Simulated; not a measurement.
**Convergence of SnAu with the plane-wave cutoff**

Computed with DFT PBE, scalar-relativistic, plane waves, PAW.

```
CELL_PARAMETERS angstrom
4.29635 -0.01078 0.01210
-2.15751 3.69946 0.00518
0.01546 0.01656 5.53898
ATOMIC_POSITIONS crystal
Sn 0.37071 0.67335 0.23650
Sn 0.64352 0.30519 0.74223
Au 0.00324 0.01908 0.02120
Au 0.97172 0.99234 0.52296
```

- Γ-centred k-mesh: 8×8×6
- occupation rule: Gaussian smearing, 0.1 eV
- spin treatment: unpolarised
- valence charge of the PAW sets: Sn 14, Au 19

The atoms are held and the plane-wave cutoff is swept. Energies are extrapolated to zero smearing and count from the reference run, 600 eV. The cell was strained and its atoms displaced at random, so that forces don't vanish. Spin–orbit coupling is left out. Pressure is positive in compression and holds a correction for the finite cutoff (Pulay stress).

Times are rough; the reference took 79 s on 1 thread of Arm Neoverse V2, with other jobs on the host, peak memory 0.94 GiB.

```tsv
cutoff (eV)	ΔE (meV/atom)	P (GPa)	largest change of a force component (eV/Å)	plane waves at Γ	wall time (s)
200	7335	7.37	0.407	557	22
250	939	11.08	0.082	767	26
300	80.2	9.97	0.040	1013	28
350	?	?	?	?	?
420	?	?	?	?	?
600	0.00	9.50	0.000	2925	79
```

Task: Fill in the withheld rows.

Result: The withheld rows:

```
cutoff (eV)  ΔE (meV/atom) P (GPa) largest change of a force component (eV/Å) plane waves at Γ  wall time (s)
        350           6.74     9.58                                       0.009              1323             37
        420           1.69     9.52                                       0.002              1721             47
```